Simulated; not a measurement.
## A series in volume scale on NbRu

Periodic Kohn-Sham DFT of a crystal at fixed atoms, scaled to volume_scale times the given cell; pressure positive in compression, energy less spherical unpolarised free atoms, largest_vzz the field gradient of largest size among the nuclei. The results are calculated, by an electronic-structure code.

The cell before it is scaled or strained (space group P4/mmm, No. 123):
```
CELL_PARAMETERS angstrom
3.00000 0.00000 0.00000
0.00000 3.00000 0.00000
0.00000 0.00000 3.38000
ATOMIC_POSITIONS crystal
Nb 0.00000 0.00000 0.00000
Ru 0.50000 0.50000 0.50000
```

Settings of every row: method frozen-core PAW; functional PBE; relativity scalar; k mesh 11x11x10; filling fermi-dirac; smearing width 0.05 eV; wave cutoff 420 eV; paw set soft_2.

Atom start moment: 0 on all atoms.

Limits: field gradient without spin-orbit coupling on heavy atoms; no gap: field gradients move with the k mesh.

```csv
row,volume scale,V (Å³/atom),pressure (GPa),largest V_zz (1e21 V/m^2)
1,0.9405,14.305,32.867,5.069
2,0.98,14.906,18.996,4.135
3,1,15.21,12.957,3.715
4,1.02,15.514,?,?
5,1.06,16.123,-1.909,2.712
```

Question: what pressure should row 4 give?

Worked fit of pressure. Take u = (V_r/V)^(2/3) − 1 with V_r = 15.058 Å³ an atom, which is twice the finite (Eulerian) strain; such expansions in the strain, on which the Birch-Murnaghan equation of state is built, carry the rest volume and the bulk modulus. The shown rows have u = 0.03479, 0.00679, -0.00667, -0.04454. Least squares give pressure = 15.8996 + 449.152 × u + 1107.56 × u² GPa; a straight line predicts inner rows, each left out in turn, worse (root mean square 1.1 against 0.0087 GPa). The rows lie off it by 0.001, -0.004, 0.004, -0.001. The pressure vanishes at u = -0.0392, or V = 15.99 Å³ an atom, and there the bulk modulus at fixed shape and fractions is B = −V dP/dV = (2/3)(1 + u) dP/du = 232 GPa. Letting shape and atoms relax would as a rule lower it, by much in layered, chain or molecular crystals. The withheld row has u = -0.01969, so the fit gives 15.8996 + 449.152 × (-0.01969) + 1107.56 × (-0.01969)² = 7.485 GPa.

The calculation gave 7.495 GPa. The fit lies 0.010 GPa (0.029 % of the column's range) below it; its largest miss of a shown row is 0.004 GPa.

The other values of row 4: largest V_zz 3.338 1e21 V/m^2.

Time and hardware: 5 timed runs behind this (inputs of 2 atoms) took 3.2 to 13 s of wall time each (median 3.7 s), on one thread (processor not recorded). Launch command: `dft run input.yaml --threads 1 --pin off --max-ram 2048MiB --backend cpu --events-out ev --progress --plain --runs-dir out`. The program was a development build.
